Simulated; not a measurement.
## MnAlGe: computed properties

Theory: DFT PBEsol, scalar-relativistic, plane waves, PAW.

Plane waves to 420 eV, a k mesh through Γ of 10×10×6 on the computed 6-atom cell and Gaussian smearing (0.10 eV); collinear spin from starting moments 1.92 1.92 0 0 0 0 μB.

The structure is relaxed at this level of theory with its symmetry kept. Whether it is the stable form of this composition wasn't checked.

It takes space group P4/nmm (No. 129, tetragonal). Conventional cell: a = 3.848 Å, b = 3.848 Å, c = 5.826 Å, α = 90.00°, β = 90.00°, γ = 90.00°. Mn (site symmetry -4m2) is surrounded by 4 Ge at 2.50 Å and 4 Al at 2.58 Å and 4 Mn at 2.72 Å. Around Al (site symmetry 4mm) lie 5 Ge at 2.52 to 2.72 Å and 4 Mn at 2.58 Å. Ge (site symmetry 4mm) is surrounded by 4 Mn at 2.50 Å and 5 Al at 2.52 to 2.72 Å.

| Item | Value |
| --- | --- |
| Volume per atom | 14.38 Å³ |
| Formation energy from the elements' standard states (uncorrected) | -0.203 eV/atom |
| Kohn–Sham band gap | none (metal) |
| Density of states at the Fermi level | 3.92 states/eV per cell |
| Löwdin character within 0.5 eV of the Fermi level | Mn 3d 75 %, Al 3p 9 %, Ge 4p 8 % |
| Bulk modulus | 135 GPa |
| Its pressure derivative | 5.0 |
| Bader charges (e) | Mn (2 in the cell) -0.31, Al (2 in the cell) 1.51, Ge (2 in the cell) -1.21 |
| Total moment | 3.53 μB per cell |
| Site moments (μB; atoms counted from 1 over the whole cell) | Mn (atom 1) 1.74, Mn (atom 2) 1.74, Ge (atom 5) -0.04, Ge (atom 6) -0.04 |

Only this magnetic start was tried.

Run times: 12 of the runs behind this needed 0.42 s to 5.7 min of wall time each (median 5 min), on 1 to 8 threads of Arm Neoverse N1 (where recorded). Of these: PBEsol fixed-volume relaxation (7 runs), 3.2 to 5.7 min each on one thread; PBEsol cell relaxation, 5.3 min on one thread. This isn't a like-for-like benchmark. Some hosts were shared with other jobs. The program was a development build.
